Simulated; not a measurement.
Sr₂CdPt₂ (Immm) under several functionals

Plane-wave DFT with scalar-relativistic PAW potentials. The same structure was relaxed (cell and atoms, symmetry kept) in separate runs at each level. No spin polarisation.

Task: How do the levels PBE, PBE+D3(BJ), PBEsol, r2SCAN compare?

Result:
| level | cutoff (eV) | k mesh | V (Å³/atom) | a (Å) | b (Å) | c (Å) |
| --- | --- | --- | --- | --- | --- | --- |
| PBEsol | 420 | 10×10×10 | 24.126 | 4.526 | 5.869 | 9.082 |
| PBE+D3(BJ) | 420 | 10×10×10 | 24.365 | 4.541 | 5.942 | 9.029 |
| r2SCAN | 500 | 10×10×10 | 24.893 | 4.540 | 5.983 | 9.164 |
| PBE | 420 | 10×10×10 | 25.491 | 4.581 | 6.031 | 9.226 |

The usual order of volumes, PBEsol < PBE, holds here (24.126, 25.491 Å³/atom). As a rule PBEsol, built on the gradient expansion of slowly varying densities, lies between LDA and PBE; PBE's stronger gradient term for exchange weakens bonds. Adding D3 to PBE changes the volume by -4.4 %; the term is attractive, so it pulls cells in. In metals the pairwise form ignores screening by the conduction electrons and often pulls in too far. r2SCAN lies 2.3 % under PBE in volume.

Spin–orbit coupling is left out, which can shift energies with elements as heavy as these.

Wall times with 5 atoms in the input: PBE cell relaxation, 5.4 min; PBEsol cell relaxation, 5.7 min; PBE+D3(BJ) cell relaxation, 6.4 min; r2SCAN cell relaxation, 10 min. They ran on one thread of Arm Neoverse V1 (where recorded). The times give a sense of scale, and aren't a controlled comparison. Some hosts were shared, and the program was a development build.
